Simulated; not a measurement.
# SnS: response to strain

SnS is deformed so: equal xx and yy strain of +1 %. What stress and forces result, by LAPW, PAW and all-electron datasets made for the crystal?

Program: an electronic-structure code. Level of theory: DFT PBEsol, scalar-relativistic. These are calculated values, not measurements.

### Step 1. The system as given

The structure is cubic, space group Fm-3m (No. 225). Conventional cell: a = 5.800 Å, b = 5.800 Å, c = 5.800 Å, α = 90.00°, β = 90.00°, γ = 90.00°. Sn (site symmetry m-3m) has 6 S at 2.90 Å as nearest neighbours. S (site symmetry m-3m) has 6 Sn at 2.90 Å as nearest neighbours.

Structure file:

```
Sn S
1.0
     0.00000    2.90000    2.90000
     2.90000    0.00000    2.90000
     2.90000    2.90000    0.00000
Sn S
1 1
Direct
  0.50000 0.50000 0.50000
  0.00000 0.00000 0.00000
```

Atoms are numbered in the order of the input: Sn1, S2.

### Step 2. The deformed structure

Space group Fm-3m before, I4/mmm after.

### Step 3. Full-potential LAPW

Input file input.yaml:

```yaml
crystal:
  lattice:
    - [0.0, 2.929, 2.9]
    - [2.929, 0.0, 2.9]
    - [2.929, 2.929, 0.0]
  atoms:
    - { symbol: Sn, position: [0.5, 0.5, 0.5] }
    - { symbol: S, position: [0.0, 0.0, 0.0] }
kpoints:
  mp_grid: { grid: [9, 9, 9] }
  band_path:
    path:
      - [0.0, 0.0, 0.0]
      - [0.0, 0.5, 0.5]
      - [0.25, 0.75, 0.5]
      - [0.0, 0.5, 0.0]
      - [0.0, 0.0, 0.0]
      - [0.5, 0.5, 0.0]
      - [0.3775125, 0.6224875, 0.0]
      - [-0.3775125, 0.3775125, 0.0]
      - [0.0, 0.0, 0.0]
    npoints: 5
scf:
  occupations: { method: fermi_dirac, width: 0.03 }
hamiltonian:
  xc: pbesol
  pseudopotentials: { kind: all_electron, lapw: { basis_error: 0.0005 } }
output:
  forces: true
  stress: true
  eigenvalues: true
```

On the command line:

```console
dft run input.yaml --threads 1 --pin off --max-ram 3072MiB --backend cpu --events-out ev --progress --plain --runs-dir out
```

### Step 4. PAW on the default files

Input file input.yaml:

```yaml
crystal:
  lattice:
    - [0.0, 2.929, 2.9]
    - [2.929, 0.0, 2.9]
    - [2.929, 2.929, 0.0]
  atoms:
    - { symbol: Sn, position: [0.5, 0.5, 0.5] }
    - { symbol: S, position: [0.0, 0.0, 0.0] }
kpoints:
  mp_grid: { grid: [9, 9, 9] }
scf:
  occupations: { method: fermi_dirac, width: 0.03 }
hamiltonian:
  xc: pbesol
  pseudopotentials: { kind: paw }
output:
  forces: true
  stress: true
  eigenvalues: true
  efg: { contact_densities: true }
```

### Step 5. All-electron PAW on datasets made for the crystal

Changes to input.yaml since step 4:

```diff
@@ -14,3 +14,3 @@
   xc: pbesol
-  pseudopotentials: { kind: paw }
+  pseudopotentials: { kind: all_electron, datasets: crystal }
 output:
```

(Steps that only read results are left out.)

Q: Predict the outcome of this session. Wanted: pressure; largest shear or deviatoric stress.

The runs gave:

| quantity | value |
| --- | --- |
| pressure | LAPW -2.71, PAW -2.71, crystal datasets -2.71 GPa |
| largest shear or deviatoric stress (LAPW) | 0.74 GPa |

**Reading.** The largest part of the stress beyond the pressure is 0.74 GPa in size, in the zz component; the atoms are carried along and not relaxed. No run of the undeformed cell stands beside it, so the pressure holds what the given cell had before the change. PAW: stress within 0.01 GPa of LAPW. Crystal datasets: stress within 0.01 GPa of LAPW.

Time and hardware: 3 timed runs behind this (inputs of 2 atoms) took 4.3 to 18 s of wall time each, on one thread of Arm Neoverse V1 or Intel Xeon Platinum 8175M (Skylake/Cascade Lake). The hosts were shared with other jobs. The program was a development build.
